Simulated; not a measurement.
## YRh: a sublattice moved along a line

Method: DFT r2SCAN, scalar-relativistic, plane waves, PAW. The runs took a 500 eV cutoff, a Γ-centred 14×14×14 mesh and Gaussian smearing (0.15 eV). No spin polarisation. Energies are free energies at this smearing, counted from the undisturbed cell; pressure is positive in compression.

The undisturbed cell (as given, not relaxed at this level; it stands at 1.0 GPa, and it needn't be the usual structure):

```
CELL_PARAMETERS angstrom
3.40700 0.00000 0.00000
0.00000 3.40700 0.00000
0.00000 0.00000 3.40700
ATOMIC_POSITIONS crystal
Y 0.50000 0.50000 0.50000
Rh 0.00000 0.00000 0.00000
```

Every Y atom is moved by x along the Cartesian unit vector (0.707, -0.707, 0.000); the cell and all other atoms stay fixed. The cell is metallic on the mesh throughout.

| x (Å) | ΔE (meV/cell) | force along x on the moved atoms (eV/Å) | pressure (GPa) |
| --- | --- | --- | --- |
| -0.2000 | 78.1 | 0.80 | 2.1 |
| -0.1000 | 19.2 | 0.39 | 1.2 |
| 0.0000 | 0.0 | 0.00 | 1.0 |
| 0.0250 | 1.2 | -0.10 | 1.0 |
| 0.0500 | ? | -0.19 | ? |
| 0.0750 | 10.8 | -0.29 | 1.1 |
| 0.1250 | 30.1 | -0.49 | 1.4 |
| 0.1500 | ? | ? | 1.6 |
| 0.1750 | 59.5 | -0.69 | 1.8 |

By symmetry 0.2000 repeats -0.2000, -0.1500 repeats 0.1500, 0.1000 repeats -0.1000, -0.0500 repeats 0.0500 in energy, with the opposite slope along the path.

**Question.** Give the withheld values.

**Answer.** ΔE (meV/cell) at x (Å) = 0.0500: 4.8; pressure (GPa) at x (Å) = 0.0500: 1.0; ΔE (meV/cell) at x (Å) = 0.1500: 43.5; force along x on the moved atoms (eV/Å) at x (Å) = 0.1500: -0.59.

Timing: 9 of the runs behind this (r2SCAN single point; inputs of 2 atoms) needed 15 s to 1.9 min of wall time each (median 81 s), on one thread of Arm Neoverse V1. Launch command: `dft run input.yaml --threads 1 --pin off --max-ram 2560MiB --backend cpu --events-out ev --progress --plain --runs-dir out`. The hosts were shared, and the program was a development build.
